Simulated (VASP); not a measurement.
Runs of VASP 6.6.1 on Cs2InAgCl6. Symmetry: Fm-3m, No. 225, cubic system. Conventional cell: a = 10.469 Å, b = 10.469 Å, c = 10.469 Å, α = 90.00°, β = 90.00°, γ = 90.00°. Cs (site symmetry -43m) is surrounded by 12 Cl at 3.70 Å. Around In (site symmetry m-3m) lie 6 Cl at 2.51 Å. Around Ag (site symmetry m-3m) lie 6 Cl at 2.72 Å. Cl (site symmetry 4mm) is surrounded by 1 In at 2.51 Å and 1 Ag at 2.72 Å. 

```tsv
level	U	cutoff (eV)	smearing	monkhorst-Pack mesh	other keys	gap on the mesh (eV)	pressure (GPa)	largest force (eV/Å)
PBEsol	-	520	fermi-dirac 0.05 eV	-	-	(b)	-0.3	0.33
PBEsol+U	Ag d U = 3 eV	520	fermi-dirac 0.05 eV	-	-	1.47	-0.3	0.29
PBEsol+U	Ag d U = 5 eV	520	fermi-dirac 0.05 eV	-	-	1.71	-0.4	0.28
PBEsol+U	Ag d U = 6 eV	520	fermi-dirac 0.05 eV	-	-	1.81	-0.4	0.28
PBEsol+U	Ag d U = 4 eV	520	fermi-dirac 0.05 eV	-	-	1.59	-0.4	0.28
PBEsol+U	Ag d U = 2 eV	520	fermi-dirac 0.05 eV	-	-	1.34	-0.3	(c)
PBEsol+U	Ag d U = 8 eV	520	fermi-dirac 0.05 eV	-	-	(a)	-0.5	0.28
PBEsol	-	700	tetrahedron	yes	ISMEAR = -5; SIGMA = 0.2; ENCUT = 700; shifted = yes	-	-0.3	0.33
```

Alike in all rows: task single point; potentials or basis VASP PAW PBE potentials, release 64 (Cs_sv, In_d, Ag, Cl); no spin polarisation; cell as given; k mesh 4 × 4 × 4.

Problem. Fill in the values left out.

Solution. (a) 1.99; (b) 1.04; (c) 0.30.

Caveats: the PAW data sets were made with another functional, which shifts forces and pressure a little; spin-orbit coupling is left out, which moves the levels of the heavy elements (some runs).

A k mesh can miss the band edges, and the runs leave out spin-orbit coupling on Ag, Cs, In.

Wall-clock times with 10 atoms in the input: PBEsol+U single point (6 runs), 3.4 to 4.7 min each; PBEsol single point (2 runs), 3.5 to 7.3 min each. They ran on one MPI rank of Intel Xeon Platinum 8488C (Sapphire Rapids). Launch command: `mpirun -np 1 vasp_std > vasp.out`. Each time covers all that its run computed. The hosts were shared with other jobs.
